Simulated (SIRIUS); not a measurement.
**CdO: equation of state with PBE**

CdO:

```
Cd O
1.0
     3.64389    0.00000    0.00000
    -1.82195    3.15571    0.00000
     0.00000    0.00000    5.72849
Cd O
2 2
Direct
  0.33333 0.66667 0.99866
  0.66667 0.33333 0.49866
  0.33333 0.66667 0.38624
  0.66667 0.33333 0.88624
```

Measurements of this composition are mostly on another form, of space group No. 225.

```
Program                                     : SIRIUS 7.12.0
Task                                        : equation of state
Functional                                  : PBE
Potentials or basis                         : all-electron FP-LAPW
Cutoff                                      : 298 eV
Basis                                       : apw+lo standard
k mesh                                      : 8 × 8 × 5
Occupations                                 : fermi-dirac, width 0.05 eV
Spin                                        : no spin polarisation
Muffin tin radii                            : Cd 2.46, O 1.54 bohr
Basis cutoff (gk_cutoff)                    : 4.68 1/bohr
Cutoff of density and potential (pw_cutoff) : 24 1/bohr
lmax of the basis                           : 13
lmax of density and potential               : 8
Valence relativity                          : iora
Core states                                 : Cd 1s2s2p3s3p3d, O 1s
Local orbitals (radial functions)           : Cd 13, O 10
Smallest sphere radius times basis cutoff   : 7.21
```

The equilibrium volume is 16.90 Å³/atom and the bulk modulus at fixed shape and positions is 93 GPa. The pressure derivative of the bulk modulus is 4.6.

Energy against volume, from the lowest point:
```
volume (Å³/atom)  energy (meV/atom)
          15.480              40.47
          15.809              22.84
          16.139              10.64
          16.468               3.19
          16.797               0.00
          17.127               0.73
          17.456               4.86
```

All runs of the series together: 31 min on 2 threads of Arm Neoverse V2, with other jobs on the host.

Caveat: the cell was scaled at fixed shape and fractional positions, which overstates the stiffness of a crystal with free parameters, most of all of layers and chains.
